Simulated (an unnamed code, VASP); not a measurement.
## Two plane-wave programs on YN

File INCAR:

```
SYSTEM = YN
PREC = Accurate
ENCUT = 520
EDIFF = 1E-6
ISMEAR = 0
SIGMA = 0.03
LREAL = .FALSE.
LASPH = .TRUE.
NELM = 100
ALGO = Fast
ISIF = 2
LWAVE = .FALSE.
LCHARG = .FALSE.
NBANDS = 15
```

KPOINTS

```
Automatic mesh
0
G
  12 12 12
  0 0 0
```

Contents of POSCAR:

```
YN
1.0
    0.0000000000      2.4385000000      2.4385000000
    2.4385000000      0.0000000000      2.4385000000
    2.4385000000      2.4385000000      0.0000000000
Y N
1 1
Direct
    0.0144988063     -0.0144988063      0.0000000000
    0.5000000000      0.5000000000      0.5000000000
```

Input for the unnamed code:

```yaml
crystal:
  lattice:
    - [0.0, 2.4385, 2.4385]
    - [2.4385, 0.0, 2.4385]
    - [2.4385, 2.4385, 0.0]
  atoms:
    - { symbol: "Y", position: [0.0144988063, -0.0144988063, 0.0] }
    - { symbol: "N", position: [0.5, 0.5, 0.5] }
basis:
  ecutwfc: 420
kpoints:
  mp_grid: { grid: [12, 12, 12] }
hamiltonian:
  xc: lda
scf:
  occupations: { method: gaussian, width: 0.03 }
output:
  forces: true
  stress: true
  eigenvalues: true
```

Change from the starting cell: all Y atoms moved -0.050 Å, as atom 1 along Cartesian [1 -1 0].

Alike in both runs: task single point; functional LDA; k mesh 12 × 12 × 12; occupations gaussian, width 0.03 eV; no spin polarisation.

|  | VASP | unnamed code |
| --- | --- | --- |
| version | VASP 6.6.1 | unnamed code |
| potentials or method | VASP PAW LDA potentials, release 64 (Y_sv, N) | scalar-relativistic, plane waves, PAW |
| plane-wave cutoff (eV) | 520 | 420 |
| valence electrons in the cell | 16 | 16 |

|  | VASP | unnamed code | unnamed code less VASP |
| --- | --- | --- | --- |
| gap on the k mesh at the Fermi level (eV) | 0.17 | 0.18 | +0.010 |
| least direct gap on the mesh (eV) | 0.54 | 0.55 | +0.014 |
| pressure (GPa) | -5.7 | -5.9 | -0.17 |
| largest component of the traceless stress (GPa) | 0.19 | 0.19 | -0.001 |
| rms of the force components (eV/Å) | 0.035 | 0.035 | -0.0002 |

Atom by atom the forces differ by 0.000 eV/Å (rms over components).

A k mesh can miss the band edges.

Cost of the runs:

- unnamed code: 12 s of wall time on 1 thread of an Arm Neoverse N1, started by `dft run input.yaml --threads 1 --pin off --max-ram 1228MiB --backend cpu --events-out ev --progress --plain --runs-dir out`.

Each run was timed once on a host shared with other jobs, which can slow it. A time includes anything else that the run computed. The unnamed code was a development build. These times show the scale of the cost.
